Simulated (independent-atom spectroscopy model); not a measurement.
Simulated microprobe data: single-scattering Monte Carlo (8000 tracks, Dirac elastic cross sections, Joy-Luo stopping), k-ratios against notional pure-element standards, absorption on the way out, no fluorescence or Coster-Kronig feeding. H to Be give no line.

**Question.** At 10 keV and take-off angle 40° a compound of density 3.44 g/cm³ gives the k-ratios Cs Lα 0.409, Ge Lα 0.0915, Cl Kα 0.413. It holds only these elements. What is its simplest formula?

**Answer.** The composition follows by iterating the matrix correction: Cs₂GeCl₆, with mass fractions Cs 48.2 %, Ge 13.2 %, Cl 38.6 %. The matrix corrections, mass fraction over k-ratio, are Cs 1.18, Ge 1.44, Cl 0.93; the escaping fractions of the generated X-rays are Cs 0.96, Ge 0.59, Cl 0.90.

Run: 0.41 s of CPU time on 1 thread of Intel(R) Xeon(R) Processor @ 2.60GHz (shared host), peak memory 0.87 GiB. The time includes the standards where they had not yet been cached.
